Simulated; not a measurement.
Computed with DFT PBE, scalar-relativistic, plane waves, PAW. All cells share a 420 eV cutoff and Γ-centred k meshes spaced at most about 0.3 Å⁻¹ (2π included). No spin polarisation.

These are static total energies at zero pressure.

Two relaxed structures of BN:

1.

```yaml
crystal:
  lattice:
    - [2.55856, 0.00000, 0.00000]
    - [-1.27928, 2.21577, 0.00000]
    - [0.00000, 0.00000, 8.40918]
  atoms:
    - { symbol: B, position: [0.00000, 0.00000, 0.09337] }
    - { symbol: B, position: [0.00000, 0.00000, 0.59337] }
    - { symbol: B, position: [0.33333, 0.66667, 0.34406] }
    - { symbol: B, position: [0.66667, 0.33333, 0.84406] }
    - { symbol: N, position: [0.00000, 0.00000, 0.40675] }
    - { symbol: N, position: [0.00000, 0.00000, 0.90675] }
    - { symbol: N, position: [0.33333, 0.66667, 0.15582] }
    - { symbol: N, position: [0.66667, 0.33333, 0.65582] }
```

2.

```yaml
crystal:
  lattice:
    - [2.51218, 0.00000, 0.00000]
    - [-1.25609, 2.17561, 0.00000]
    - [0.00000, 0.00000, 8.34316]
  atoms:
    - { symbol: B, position: [0.33333, 0.66667, 0.25000] }
    - { symbol: B, position: [0.66667, 0.33333, 0.75000] }
    - { symbol: N, position: [0.33333, 0.66667, 0.75000] }
    - { symbol: N, position: [0.66667, 0.33333, 0.25000] }
```

**Question.** Which would you expect to be lower, and how large is the difference?

**Answer.** Cell 2 is lower, by 84 meV/atom. Cell 1 has space group P6_3mc (No. 186), 6.0 Å³/atom and a gap of 5.50 eV on its mesh; cell 2 has the hexagonal BN type, space group P6_3/mmc (No. 194), 11.4 Å³/atom and a gap of 4.40 eV. Counting N atoms around B (those within 1.25 times the shortest such distance or 1.15 times the sum of covalent radii), cell 1 has B 4 and cell 2 has B 3. In cell 1, B on its first site is surrounded by 4 N at 1.57 Å; B on its second site has 4 N at 1.57–1.58 Å; N on its first site is surrounded by 4 B at 1.57 Å; 1 more site not described. In cell 2, around B lie 3 N at 1.45 Å; N has 3 B at 1.45 Å. Origin: cell 1, invented; cell 2, reached from a Materials Project cell. Shaken at random and relaxed again, cell 1 came back. Checks on cell 1: no imaginary mode at Γ (other wave vectors untested).

No dispersion correction is applied, so the spacing and binding between layers, chains or molecules are poorly described (P6_3/mmc), and this can change margins and order among such cells. Kohn–Sham gaps at this level usually fall short of measured ones.
